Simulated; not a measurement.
K2SrNiN6O12: a ladder of calculations

Cell of run 1: a structure deposited in the COD, taken as it stands.

Space group Fm-3 (No. 202); a = 10.5063 Å.

```
site  Wyckoff  site symmetry       x       y       z
   K       8c            23.  0.2500  0.7500  0.2500
  Sr       4b           m-3.  0.5000  0.5000  0.5000
  Ni       4a           m-3.  0.0000  0.0000  0.0000
   N      24e          mm2..  0.5000  0.8022  0.5000
   O      48h            m..  0.5000  0.7396  0.6010
```

One atom of each set is listed; the run and its k-mesh use a cell of 22 atoms with edges of 7.43, 7.43, 7.43 Å.

Relaxed positions (PBE, cell held):

K (0.2500, 0.7500, 0.2500)
Sr (0.5000, 0.5000, 0.5000)
Ni (0.0000, 0.0000, 0.0000)
N (0.5000, 0.8027, 0.5000)
O (0.5000, 0.7403, 0.6020)

All runs are DFT with the program (plane waves and PAW, scalar-relativistic unless spin–orbit coupling is named, Γ-centred meshes, Fermi–Dirac smearing where given) in this cell. Start moments of run 1 as typed (μB): 2 on each Ni, none on the rest.

Run 1: PBE, with a start moment, atoms as given; 420 eV, 4×4×4 k-points, smearing 0.02 eV.
Run 2: PBE, with a start moment, atoms relaxed; 420 eV, 4×4×4 k-points, smearing 0.02 eV.
Run 3: r2SCAN, with a start moment, at the relaxed atoms; 500 eV, 4×4×4 k-points, smearing 0.02 eV.
Run 4: PBE+U, with a start moment, at the relaxed atoms; 420 eV, 4×4×4 k-points, smearing 0.02 eV (U = 7.0 eV on Ni d).
Run 5: PBE, with a start moment, at the relaxed atoms; 300 eV, 4×4×4 k-points, smearing 0.02 eV; this cutoff lies below the one recommended for these PAW files.

| run | N V_zz (η) | O V_zz (η) | absolute moment (μB) |
| --- | --- | --- | --- |
| 1 | -8.96 (0.21) | -19.17 (0.61) | 2.2 |
| 2 | -8.96 (0.20) | -19.20 (0.62) | 2.2 |
| 3 | -9.77 (0.29) | -20.1 (0.61) | 2.2 |
| 4 | -9.56 (0.22) | -19.48 (0.58) | 2.1 |
| 5 | ? | ? | ? |

V_zz in 10²¹ V/m²; 2 of the 5 sets of like atoms are followed.

(1) Estimate the row of run 5.

Answers

(1) N: -8.42 (0.15); O: -18.45 (0.64); absolute moment (μB): 2.2. It lies nearest to run 2, from whose tensors on these sites it differs by 0.75 at most (largest principal value of the difference, on O). Taken one at a time, the functional (r2SCAN with its higher cutoff) moves the tensors on these sites by up to 0.95 (largest principal value of the change, on O), the cutoff by 0.75 (O), the Hubbard term by 0.60 (N), the positions of the atoms (as given or relaxed) by 0.55 (O).

The magnetic order is the one that the run reached from its start moments, not necessarily the measured one. For runs 1, 2, 3, 4, 5: All moments are parallel here, as the start or the cell imposes; many such compounds order antiparallel, where fields and spin densities carried over to other atoms largely cancel. In run 3 the program didn't check the stability of the electronic state in full, so a lower one may lie near. In runs 1, 3, 4, 5 the atoms aren't at the calculated equilibrium (largest force 0.56, 0.54, 0.39, 0.27 eV/Å).

Cost: 5 timed runs behind this (inputs of 22 atoms) needed 22 to 67 s of wall time each (median 39 s), on one thread of Intel Xeon 6975P-C (Granite Rapids). Launch command: `dft run input.yaml --threads 1 --pin off --max-ram 3072MiB --backend cpu --events-out ev --progress --plain --runs-dir out`. The hosts were shared, and the program was a development build.
